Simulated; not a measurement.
A 4-atom cell of Cs3Sb (Fm-3m) from a materials database (r2SCAN geometry), in the program:

```
CELL_PARAMETERS angstrom
0.00000 4.60726 4.60726
4.60726 0.00000 4.60726
4.60726 4.60726 0.00000
ATOMIC_POSITIONS crystal
Cs 0.75000 0.75000 0.75000
Cs 0.25000 0.25000 0.25000
Cs 0.50000 0.50000 0.50000
Sb 0.00000 0.00000 0.00000
```

G0W0@r2SCAN with 735 empty bands, a screening cutoff of 140 eV and a 2×2×2 mesh (PAW, contour deformation) gives 1.511 eV over the mesh points, from an r2SCAN gap of 1.222 eV; it sums over 756 bands with 725 plane waves in the screening and a wave cutoff of 500 eV. G0W0 here is at a finite number of bands, screening cutoff and k mesh, not at the basis limit. The values are computed, spin-unpolarised, and not measurements.

Question: Estimate the gap with frequency model Godby-Needs pole.

Answer: 1.499 eV (-0.012 eV), from a Kohn-Sham gap of 1.222 eV.

Question: Estimate the gap with starting point LDA.

Answer: 1.103 eV (-0.408 eV), from a Kohn-Sham gap of 0.416 eV.

Question: Another run gave a Kohn-Sham gap of 1.222 eV and a G0W0 gap of 1.523 eV, summing over 1372 bands with 1363 plane waves in the screening and a wave cutoff of 500 eV. What was changed?

Answer: Empty bands 1351, screening cutoff 210 eV. The counts of bands and plane waves show it.

Question: Estimate the gap with starting point HSE06.

Answer: 1.626 eV (+0.115 eV), from a Kohn-Sham gap of 1.305 eV.

No spin-orbit coupling is included; it can move band edges with weight on the heavy atoms by tenths of an eV.

Timing: 5 timed runs behind this (inputs of 4 atoms) took 57 s to 3.9 min of wall time each (median 75 s), on 2 threads of Intel Xeon Platinum 8488C (Sapphire Rapids). Launch command: `dft run input.yaml --threads 2 --pin off --max-ram 3686MiB --backend cpu --events-out ev --progress --plain --runs-dir out`. The hosts were shared, and the program was a development build.
